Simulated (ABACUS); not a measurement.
CdAs2 under changes of volume

One of the cells (25.444 Å³/atom); the others are scaled copies at fixed shape and fractional positions:

```xyz
6
Lattice="-4.0191 4.0191 2.3628 4.0191 -4.0191 2.3628 4.0191 4.0191 -2.3628" Properties=species:S:1:pos:R:3 pbc="T T T"
Cd    0.0000    0.0000    0.0000
Cd    0.0000    4.0191    1.1814
As    2.0095    0.4960    1.7721
As    0.4960    2.0095    2.9535
As    2.0095    3.5231   -0.5907
As    3.5231    2.0095    0.5907
```

The cell is a database's computed one.

- Program: ABACUS 3.10.1
- Functional: PBEsol
- Potentials or basis: PseudoDojo NC SR 0.4.1 PBEsol standard
- Cutoff: 1401 eV
- Density cutoff: 5606 eV
- Basis: plane waves
- k mesh: 7 × 7 × 7
- Occupations: fermi-dirac, width 0.05 eV
- Spin: no spin polarisation

```csv
volume (Å³/atom),energy over the lowest point (meV/atom),pressure (GPa),gap on the mesh (eV),largest force (eV/Å)
23.917,8.12,2.7,0.38,0.572
24.426,1.88,1.2,0.33,0.403
24.935,0.00,-0.1,0.28,0.246
25.444,1.99,-1.2,0.24,0.099
25.953,?,?,?,?
26.462,15.95,-3.1,0.15,0.167
26.971,27.20,-4.0,0.11,0.287
```

**Question.** What does the run at 25.953 Å³/atom give?

**Answer.** Energy over the lowest point 7.44 meV/atom; pressure -2.2 GPa; gap on the mesh 0.19 eV; largest force 0.038 eV/Å.

Worked out: A Birch-Murnaghan fit of order 3 (a polynomial in V^(-2/3)) to the other rows has its minimum at 24.92 Å³/atom with B0 = V·E''(V) = 60 GPa and B' = 4.7 at fixed shape and positions, which overstates the stiffness. It gives 7.43 meV/atom at 25.953 Å³/atom, against the run's 7.44, and -dE/dV = -2.2 GPa, against -2.2. A straight line through the other rows of the gap, of slope -2.24 eV per unit of ln V, gives 0.19 eV, against the run's 0.19.

Energies are extrapolated to zero smearing.

Caveats: an odd mesh through Γ misses points on the zone boundary, where band edges often lie. Spin-orbit coupling on As, Cd is left out.

Cost: 7 timed runs behind this (PBEsol equation of state; inputs of 6 atoms) took 2.9 to 4.9 min of wall time each (median 3 min), on 4 MPI ranks of Intel Xeon 6975P-C (Granite Rapids). Launch command: `OMP_NUM_THREADS=1 mpirun -np 4 abacus > log`. The hosts were shared with other jobs, which can slow a run.
